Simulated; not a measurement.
Frozen normal mode in SiO2

The calculation used DFT PBE, scalar-relativistic, plane waves, PAW. Cutoff 420 eV, Γ-centred 6×6×4 k-points, Gaussian smearing of 0.05 eV. No spin polarisation. Energies are free energies at this smearing, counted from the undisturbed cell; pressure is positive in compression.

Reference structure (relaxed at this level; this form isn't the usual structure):

```yaml
crystal:
  lattice:
    - [5.10538, 0.00000, 0.00000]
    - [-2.55269, 4.42139, 0.00000]
    - [0.00000, 0.00000, 5.58505]
  atoms:
    - { symbol: Si, position: [0.00000, 0.50000, 0.33333] }
    - { symbol: Si, position: [0.50000, 0.50000, 0.66667] }
    - { symbol: Si, position: [0.50000, 0.00000, 0.00000] }
    - { symbol: O, position: [0.58396, 0.79198, 0.83333] }
    - { symbol: O, position: [0.79198, 0.58396, 0.50000] }
    - { symbol: O, position: [0.79198, 0.20802, 0.16667] }
    - { symbol: O, position: [0.41604, 0.20802, 0.83333] }
    - { symbol: O, position: [0.20802, 0.41604, 0.50000] }
    - { symbol: O, position: [0.20802, 0.79198, 0.16667] }
```

A zone-centre mode of this cell is frozen in: each atom moves by x times its row below, so x is the largest displacement.
```
atom ux uy uz
 Si1   0.102   0.169   0.000
 Si2   0.084  -0.180   0.000
 Si3  -0.210   0.010   0.000
  O4  -0.326  -0.513   0.358
  O5   0.618  -0.031   0.785
  O6  -0.272   0.546  -0.428
  O7  -0.326  -0.513  -0.358
  O8   0.618  -0.031  -0.785
  O9  -0.272   0.546   0.428
```

| x (Å) | ΔE (meV/cell) |
| --- | --- |
| -0.3000 | 134.4 |
| -0.1500 | 22.8 |
| 0.0000 | 0.0 |
| 0.0375 | 1.2 |
| 0.0750 | 5.0 |
| 0.1125 | 11.9 |
| 0.1875 | 38.9 |
| 0.2250 | 61.6 |
| 0.2625 | 92.8 |

**Question.** Predict the pressure (GPa) at each point.

**Answer.**
```tsv
x (Å)	pressure (GPa)
-0.3000	-4.0
-0.1500	-1.0
0.0000	0.0
0.0375	-0.1
0.0750	-0.3
0.1125	-0.6
0.1875	-1.6
0.2250	-2.3
0.2625	-3.1
```

Timing: 9 of the runs behind this (PBE single point; inputs of 9 atoms) took 4.8 to 18 s of wall time each (median 13 s), on 2 threads of Arm Neoverse V2. Launch command: `dft run input.yaml --threads 2 --pin off --max-ram 5120MiB --backend cpu --events-out ev --progress --plain --runs-dir out`. The hosts were shared with other jobs. The program was a development build.
